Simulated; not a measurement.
TiO₂: one atom moved along a line

Theory: DFT PBE+U, scalar-relativistic, plane waves, PAW. The runs took a 420 eV cutoff, a Γ-centred 8×8×8 mesh and Gaussian smearing (0.05 eV). U_eff on d shells: Ti 4 eV. No spin polarisation. Energies are free energies at this smearing, counted from the undisturbed cell; pressure is positive in compression.

The undisturbed cell (relaxed at this level):

```xyz
6
Lattice="-1.9089 1.9089 4.8884 1.9089 -1.9089 4.8884 1.9089 1.9089 -4.8884" Properties=species:S:1:pos:R:3 pbc="T T T"
Ti    0.0000    0.0000    0.0000
Ti    0.0000    1.9089    2.4442
O     0.0000    0.0000    2.0069
O     0.0000    1.9089    4.4511
O     0.0000    1.9089    0.4372
O     0.0000    0.0000    7.7698
```

Atom 3 (O) is moved by x along the Cartesian unit vector (0.000, -0.772, -0.635); the cell and all other atoms stay fixed.

```tsv
x (Å)	ΔE (meV/cell)	force along x on the moved atoms (eV/Å)	pressure (GPa)	gap on the mesh (eV)
-0.3000	617.5	4.47	3.6	2.46
-0.1800	213.2	2.40	0.7	2.52
0.0000	0.0	0.00	0.0	2.65
0.1200	102.2	?	1.8	?
0.2400	433.7	-3.83	5.1	2.77
```

Task: Give the withheld values.

Result: force along x on the moved atoms (eV/Å) at x (Å) = 0.1200: -1.75; gap on the mesh (eV) at x (Å) = 0.1200: 2.72.

Run times: 4 of the runs behind this (PBE+U single point; inputs of 6 atoms) needed 9.7 to 63 s of wall time each, on one thread of Arm Neoverse V2. Launch command: `dft run input.yaml --threads 1 --pin off --max-ram 2560MiB --backend cpu --events-out ev --progress --plain --runs-dir out`. The hosts were shared, so the times are rough. The program was a development build.
